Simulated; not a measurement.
# LiCu2O2 (Pnma): equation of state

One table from this session's results is given with a row withheld; the runs are named, their logs left out.

Computed with an electronic-structure code (DFT PBE, scalar-relativistic, plane waves, PAW, unless a step's input says otherwise).

**The structure to begin with**

Symmetry: Pnma, No. 62, orthorhombic system. Conventional cell: a = 5.738 Å, b = 2.886 Å, c = 12.644 Å, α = 90.00°, β = 90.00°, γ = 90.00°. Li (site symmetry m) is surrounded by 5 O at 2.08 to 2.13 Å. Cu (site symmetry m) is surrounded by 4 O at 1.99 to 2.01 Å. Cu (site symmetry m) has 2 O at 1.86 to 1.88 Å as nearest neighbours. O (site symmetry m) has 3 Cu at 1.86 to 1.99 Å and 2 Li at 2.10 Å as nearest neighbours. O (site symmetry m) has 3 Cu at 1.88 to 2.01 Å and 3 Li at 2.08 to 2.13 Å as nearest neighbours.

As a file:

```cif
data_structure
_symmetry_space_group_name_H-M 'P 1'
_symmetry_Int_Tables_number 1
_cell_length_a 5.7383
_cell_length_b 2.8862
_cell_length_c 12.6437
_cell_angle_alpha 90.000
_cell_angle_beta 90.000
_cell_angle_gamma 90.000
_cell_volume 209.41
loop_
_atom_site_label
_atom_site_type_symbol
_atom_site_fract_x
_atom_site_fract_y
_atom_site_fract_z
_atom_site_occupancy
Li1 Li 0.86616 0.75000 0.42804 1
Li2 Li 0.13384 0.25000 0.57196 1
Li3 Li 0.36616 0.75000 0.07196 1
Li4 Li 0.63384 0.25000 0.92804 1
Cu1 Cu 0.62277 0.25000 0.60112 1
Cu2 Cu 0.12277 0.25000 0.89888 1
Cu3 Cu 0.87723 0.75000 0.10112 1
Cu4 Cu 0.62094 0.25000 0.24157 1
Cu5 Cu 0.37906 0.75000 0.75843 1
Cu6 Cu 0.12094 0.25000 0.25843 1
Cu7 Cu 0.87906 0.75000 0.74157 1
Cu8 Cu 0.37723 0.75000 0.39888 1
O1 O 0.38480 0.75000 0.61132 1
O2 O 0.11520 0.25000 0.11132 1
O3 O 0.88480 0.75000 0.88868 1
O4 O 0.63513 0.25000 0.09282 1
O5 O 0.36487 0.75000 0.90718 1
O6 O 0.13513 0.25000 0.40718 1
O7 O 0.61520 0.25000 0.38868 1
O8 O 0.86487 0.75000 0.59282 1
```

An earlier run at PBE left this cell at 10.470 Å³/atom and -0.01 GPa (6×12×4 mesh). The large moments point both ways and cancel.

Volume factors to run: 0.980, 1.020, 0.960, 1.040.

Set-up of the first run:

File input.yaml:

```yaml
crystal:
  lattice:
    - [5.6998100533, 0.0, 0.0]
    - [0.0, 2.8668519845, 0.0]
    - [0.0, 0.0, 12.5588664816]
  atoms:
    - { symbol: Li, position: [0.8661600683, 0.75, 0.4280433482] }
    - { symbol: Li, position: [0.1338399387, 0.25, 0.5719566529] }
    - { symbol: Li, position: [0.3661600613, 0.75, 0.0719566529] }
    - { symbol: Li, position: [0.6338399317, 0.25, 0.9280433482] }
    - { symbol: Cu, position: [0.6227693879, 0.25, 0.601118448], spin: 0.59 }
    - { symbol: Cu, position: [0.1227693858, 0.25, 0.8988815512], spin: -0.59 }
    - { symbol: Cu, position: [0.8772306121, 0.75, 0.101118448], spin: 0.59 }
    - { symbol: Cu, position: [0.6209398505, 0.25, 0.2415708548] }
    - { symbol: Cu, position: [0.3790601536, 0.75, 0.7584291452] }
    - { symbol: Cu, position: [0.1209398464, 0.25, 0.2584291452] }
    - { symbol: Cu, position: [0.8790601495, 0.75, 0.7415708548] }
    - { symbol: Cu, position: [0.3772306142, 0.75, 0.3988815512], spin: -0.59 }
    - { symbol: O, position: [0.3847985962, 0.75, 0.6113183026] }
    - { symbol: O, position: [0.1152014038, 0.25, 0.1113183026] }
    - { symbol: O, position: [0.8847985911, 0.75, 0.8886816947] }
    - { symbol: O, position: [0.6351304255, 0.25, 0.0928192752] }
    - { symbol: O, position: [0.3648695723, 0.75, 0.9071807272] }
    - { symbol: O, position: [0.1351304277, 0.25, 0.4071807272] }
    - { symbol: O, position: [0.6152014089, 0.25, 0.3886816947] }
    - { symbol: O, position: [0.8648695745, 0.75, 0.5928192752] }
basis:
  ecutwfc: 420
  ecutrho_ratio: 4
kpoints:
  mp_grid: { grid: [6, 12, 4] }
hamiltonian:
  xc: pbe
scf:
  occupations: { method: gaussian, width: 0.05 }
output:
  forces: true
  stress: true
  eigenvalues: true
  populations: true
magnetization:
  spin_polarized: true
relax:
  f_tol: 0.01
  max_steps: 40
  cell: { stress_tol: 0.1, fix: [volume] }
```

Command:

```
$ dft run input.yaml --threads 8 --pin off --max-ram 22528MiB --backend cpu --events-out ev --progress --plain --runs-dir out
```

Among the steps run: Scaling the volume by 0.980; Scaling the volume by 1.020; Volume × 0.960; At 1.040 of the relaxed volume.

One table of the session follows, with a row left open; its other results are not shown here.

It belongs to the step «The fit». 

```
volume (Å³/atom)  energy (meV/atom)  pressure (GPa)  gap (eV)
          10.052               4.82            3.85      0.36
          10.261               1.16            1.82      0.35
          10.470               0.00           -0.01      0.35
          10.680                  ?               ?         ?
          10.889               3.98           -2.92      0.33
```

**Question.** Estimate the row for volume (Å³/atom) = 10.680.

Worked estimate for «energy (meV/atom)». A straight line through the neighbours (10.470, 0.00) and (10.889, 3.98) gives 0.00 + (3.98 − 0.00) × (10.680 − 10.470) / (10.889 − 10.470) = 1.99; a parabola fitted to 3 rows on both sides gives 0.94.

The run gave: energy (meV/atom): 1.05; pressure (GPa): -1.56; gap (eV): 0.34. In «energy (meV/atom)» the line misses by +0.94 and the parabola by -0.11.

Limits of these values: Warnings in the runs' records: stability check not made.

Run times: 5 of the runs behind this (inputs of 20 atoms) took 4 to 5.6 min of wall time each (median 4.2 min), on 8 threads of Intel Xeon Platinum 8488C (Sapphire Rapids). The hosts were shared, and the program was a development build.
